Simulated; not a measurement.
RuP2 (Pnnm) from a database structure, relaxed with r2SCAN, was run in a PAW code under altered settings. All numbers are computed, without spin polarisation but where a row says otherwise.

```yaml
crystal:
  lattice:
    - [5.11675, 0.00000, 0.00000]
    - [0.00000, 5.90234, 0.00000]
    - [0.00000, 0.00000, 2.89608]
  atoms:
    - { symbol: P, position: [0.33716, 0.87354, 0.50000] }
    - { symbol: P, position: [0.66284, 0.12646, 0.50000] }
    - { symbol: P, position: [0.16284, 0.37354, 0.00000] }
    - { symbol: P, position: [0.83716, 0.62646, 0.00000] }
    - { symbol: Ru, position: [0.50000, 0.50000, 0.50000] }
    - { symbol: Ru, position: [0.00000, 0.00000, 0.00000] }
```

The base run's other keys:
```yaml
kpoints:
  mp_grid: { grid: [4, 4, 6] }
hamiltonian:
  xc: r2scan
scf:
  occupations: { method: fixed }
  n_extra_bands: 5
```

It takes 7 iterations with 2213 plane waves at 500 eV and 36 k points, and leaves a mean stress of +0.02 GPa. The gap over this mesh is 0.718 eV. It ran on 4 threads of Intel(R) Xeon(R) Processor @ 2.50GHz (Skylake/Cascade Lake), with other jobs on the host.

Outcomes, with energy and stress as changes against the base:

| setting | outcome | ΔF (meV/atom) | Δ mean stress (GPa) | gap on the mesh (eV) | iterations | wall time |
| --- | --- | --- | --- | --- | --- | --- |
| hamiltonian.dispersion: d4 | converged | -181 | -1.71 | 0.718 | 7 | 13 s |
| scf.occupations: cold 0.05 | converged | 0.0 | 0.00 | 0.718 | 7 | 13 s |
| basis.ecutwfc: 750 | converged | -1.1 | -0.01 | 0.718 | 7 | 20 s |
| scf.mixing.beta: 1.0 | converged | 0.0 | 0.00 | 0.718 | 7 | 11 s |
| scf.mixing.preconditioner: none | converged | 0.0 | 0.00 | 0.718 | 7 | 10 s |
| kpoints.mp_grid.grid: [3, 3, 3] | converged | -30 | -0.01 | 1.208 | 7 | 5.8 s |
| scf.mixing.ndim: 30 | converged | 0.0 | 0.00 | 0.718 | 7 | 10 s |
| scf.occupations: methfessel_paxton 0.001 | converged | 0.0 | 0.00 | 0.718 | 7 | 11 s |
| accuracy: low | converged | 0.0 | 0.00 | 0.718 | 7 | 9.3 s |
| scf.occupations: gaussian 0.5 | converged | -1.5 | +0.05 | 0.722 | 7 | 9.3 s |
| accuracy: high | converged | 0.0 | 0.00 | 0.718 | 9 | 15 s |

A dash marks a value that wasn't obtained or can't be compared. Stress is positive in compression. The base took 14 s.

- hamiltonian.dispersion: d4. The free energy moves by -181 meV an atom, the mean stress by -1.71 GPa and the gap on the mesh by 0.000 eV (to 0.718). A pairwise correction adds to energy, forces and stress and leaves the bands alone.
- basis.ecutwfc: 750. 4113 plane waves in place of 2213. The free energy moves by -1.1 meV an atom, the mean stress by -0.01 GPa and the gap on the mesh by 0.000 eV (to 0.718). The base cutoff was converged to that degree.
- kpoints.mp_grid.grid: [3, 3, 3]. The free energy moves by -30 meV an atom, the mean stress by -0.01 GPa (single components by up to 1.0) and the gap on the mesh by +0.490 eV (to 1.208). The gap changes mostly because other points are sampled; a mesh that misses a band edge overestimates it. The mesh is too coarse.
- scf.occupations: gaussian 0.5. The free energy moves by -1.5 meV an atom, the mean stress by +0.05 GPa and the gap on the mesh by +0.004 eV (to 0.722). The term −TS is -7.5 meV an atom. The width begins to be felt.

Within 1 meV an atom, 0.1 GPa and 0.005 eV of the base stay: scf.occupations: cold 0.05; scf.mixing.beta: 1.0; scf.mixing.preconditioner: none; scf.mixing.ndim: 30; scf.occupations: methfessel_paxton 0.001; accuracy: low; accuracy: high.

Spin-orbit coupling is left out.
